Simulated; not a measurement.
TlBi2:

```
Bi Tl
1.0
     5.70866    0.00000    0.00000
    -2.85433    4.94385    0.00000
     0.00000    0.00000    3.39376
Bi Tl
2 1
Direct
  0.33333 0.66667 0.50000
  0.66667 0.33333 0.50000
  0.00000 0.00000 0.00000
```

The cell is a database's computed one.

Below is the output of the program for this cell. Logs are shortened: lines on timing, memory, paths and dates and some standing lists are left out, and cuts for length are marked.

```text
Warning: RAYON_NUM_THREADS=2 ignored (pool sized by the plan → 2); use --threads N
LAPW: plane waves up to 6.552 Å⁻¹, error target 2.0e-3 eV per atom; small_component_spin mean_spin; Tl in spheres of 1.665 Å, 35 of its electrons in bands, Dirac shells []; Bi in spheres of 1.648 Å, 37 of its electrons in bands, Dirac shells [] (how accurate: hamiltonian.pseudopotentials.lapw.basis_error, Limitations)
Engine: dft, aarch64-unknown-linux-gnu
Pseudopotentials: kind: all_electron
Pseudopotential: Bi, LAPW, valence charge 37, lapw/all_electron/scalar/gaussian/Bi, Koelling and Harmon's equation, gaussian nucleus
Pseudopotential: Tl, LAPW, valence charge 35, lapw/all_electron/scalar/gaussian/Tl, Koelling and Harmon's equation, gaussian nucleus
Functional definition: SPW92
  exchange = slater_x
  correlation = pw_c
Crystal: 3 atoms, lattice volume = 95.781 Å³
Basis set: ecut = 163.5563314262206 eV, 445 PW (Γ), exchange–correlation at level 2
[... 39 lines left out ...]
  atom   1  Bi     0.00000000    -0.00000000     0.00000000
  atom   2  Bi    -0.00000000     0.00000000     0.00000000
  atom   3  Tl     0.00000000     0.00000000     0.00000000
  max |Σ_I F_I| component: 2.31e-18 eV/Å
--- Stress (GPa, compression-positive) ---
       -3.167374       0.000000       0.000000
        0.000000      -3.167374       0.000000
        0.000000       0.000000      -3.382305
  P = ⅓ Tr σ = -3.2390 GPa (-32.390 kbar)
--- Band table (eV; the first three rows and the last of 35) ---
  k-point 0: bands = ["-138.8307", "-138.8306", "-134.0828", "-134.0828", "-134.0827", "-134.0827", "-134.0796", "-134.0796", "-134.0796", "-134.0796", "-134.0768", "-134.0768", "-134.0768", "-134.0768", "-134.0758", "-134.0758", "-112.3256", "-95.7245", "-95.7245", "-95.7222", "-95.7222", "-95.7216", "-95.7216", "-95.7215", "-76.9489", "-76.9489", "-76.9472", "-76.9472", "-76.9326", "-76.9324", "-57.4182", "-57.4166", "-57.4166", "-8.4565", "-8.3716", "-8.3716", "-8.3568", "-8.2985", "-8.2985", "-8.2880", "-8.2880", "-8.2479", "-8.2479", "1.5904", "2.7674", "3.0513", "3.0513", "3.1980", "3.1980", "4.4905", "8.3427", "11.3372", "11.3372", "12.6019", "12.6019", "16.6405", "19.7184", "20.8773", "20.8773", "21.0577", "23.0821", "25.0991", "25.1540", "25.2133", "25.2133", "25.4765"]
  k-point 1: bands = ["-138.8307", "-138.8306", "-134.0828", "-134.0828", "-134.0827", "-134.0827", "-134.0796", "-134.0796", "-134.0796", "-134.0796", "-134.0768", "-134.0768", "-134.0768", "-134.0768", "-134.0758", "-134.0758", "-112.3256", "-95.7245", "-95.7245", "-95.7222", "-95.7222", "-95.7216", "-95.7216", "-95.7215", "-76.9489", "-76.9489", "-76.9472", "-76.9472", "-76.9328", "-76.9326", "-57.4189", "-57.4166", "-57.4166", "-8.4295", "-8.3707", "-8.3707", "-8.3274", "-8.3084", "-8.3084", "-8.2872", "-8.2872", "-8.2562", "-8.2562", "1.7609", "2.8531", "3.0593", "3.0593", "3.1605", "3.1605", "4.6469", "8.4575", "11.4984", "11.4984", "12.8488", "12.8488", "15.0352", "18.0698", "20.7013", "20.7013", "21.0361", "23.1174", "23.2243", "23.2243", "24.6578", "24.6578", "25.2806"]
  k-point 2: bands = ["-138.8306", "-138.8306", "-134.0828", "-134.0828", "-134.0827", "-134.0827", "-134.0796", "-134.0796", "-134.0796", "-134.0796", "-134.0768", "-134.0768", "-134.0768", "-134.0768", "-134.0758", "-134.0758", "-112.3256", "-95.7245", "-95.7245", "-95.7222", "-95.7222", "-95.7216", "-95.7216", "-95.7215", "-76.9489", "-76.9489", "-76.9472", "-76.9472", "-76.9333", "-76.9331", "-57.4207", "-57.4164", "-57.4164", "-8.3685", "-8.3685", "-8.3640", "-8.3322", "-8.3322", "-8.2855", "-8.2855", "-8.2757", "-8.2757", "-8.2563", "2.2387", "3.0599", "3.0724", "3.0724", "3.0784", "3.0784", "5.0838", "8.7108", "11.9373", "11.9373", "12.8903", "13.5657", "13.5657", "15.5152", "18.0980", "19.6671", "19.6671", "21.0240", "21.0240", "24.1302", "24.1302", "25.8101", "25.8392"]
  k-point 34: bands = ["-138.8306", "-138.8306", "-134.0828", "-134.0828", "-134.0827", "-134.0827", "-134.0796", "-134.0796", "-134.0796", "-134.0796", "-134.0768", "-134.0768", "-134.0768", "-134.0768", "-134.0758", "-134.0758", "-112.3255", "-95.7245", "-95.7245", "-95.7222", "-95.7222", "-95.7216", "-95.7216", "-95.7215", "-76.9489", "-76.9480", "-76.9480", "-76.9470", "-76.9339", "-76.9339", "-57.4232", "-57.4163", "-57.4163", "-8.4259", "-8.3738", "-8.3504", "-8.3504", "-8.3354", "-8.3354", "-8.2969", "-8.2178", "-8.1852", "-8.1852", "2.8662", "2.8662", "3.1018", "3.1018", "3.3266", "4.4858", "4.4858", "9.5933", "10.8144", "10.8483", "10.8483", "14.9701", "14.9701", "15.7070", "17.6288", "17.6288", "19.0293", "19.5539", "23.7469", "23.7469", "24.5725", "24.5984", "24.5984"]
```

Write the input and the command behind it.

Band structure with LDA, no spin polarisation. The files as run (others can give the same):

input.yaml
```yaml
crystal:
  lattice:
    - [5.7086645028, 0.0, 0.0]
    - [-2.8543322514, 4.9438484811, 0.0]
    - [0.0, 0.0, 3.39375558]
  atoms:
    - { symbol: Bi, position: [0.3333333333, 0.6666666667, 0.5] }
    - { symbol: Bi, position: [0.6666666667, 0.3333333333, 0.5] }
    - { symbol: Tl, position: [0.0, 0.0, 0.0] }
kpoints:
  mp_grid: { grid: [6, 6, 8] }
  band_path:
    path:
      - [0.0, 0.0, 0.0]
      - [0.5, 0.0, 0.0]
      - [0.3333333333, 0.3333333333, 0.0]
      - [0.0, 0.0, 0.0]
      - [0.0, 0.0, 0.5]
      - [0.5, 0.0, 0.5]
      - [0.3333333333, 0.3333333333, 0.5]
      - [0.0, 0.0, 0.5]
    npoints: 6
scf:
  occupations: { method: fermi_dirac, width: 0.05 }
hamiltonian:
  xc: lda
  pseudopotentials: { kind: all_electron, lapw: { basis_error: 0.002 } }
output:
  forces: true
  stress: true
  eigenvalues: true
```

Potentials or basis: all-electron LAPW, scalar-relativistic.
Launch:
```console
$ dft run input.yaml --threads 2 --pin off --max-ram 8192MiB --backend cpu --events-out ev --progress --plain --runs-dir out
```

Caveat: spin-orbit coupling is left out, which moves the levels of the heavy elements.

The LDA band structure behind this (3 atoms in its input) took 21 s (wall time) on 2 threads of Arm Neoverse V2, with a peak memory of 0.43 GiB. The host was shared, so the time is rough. The program was a development build.
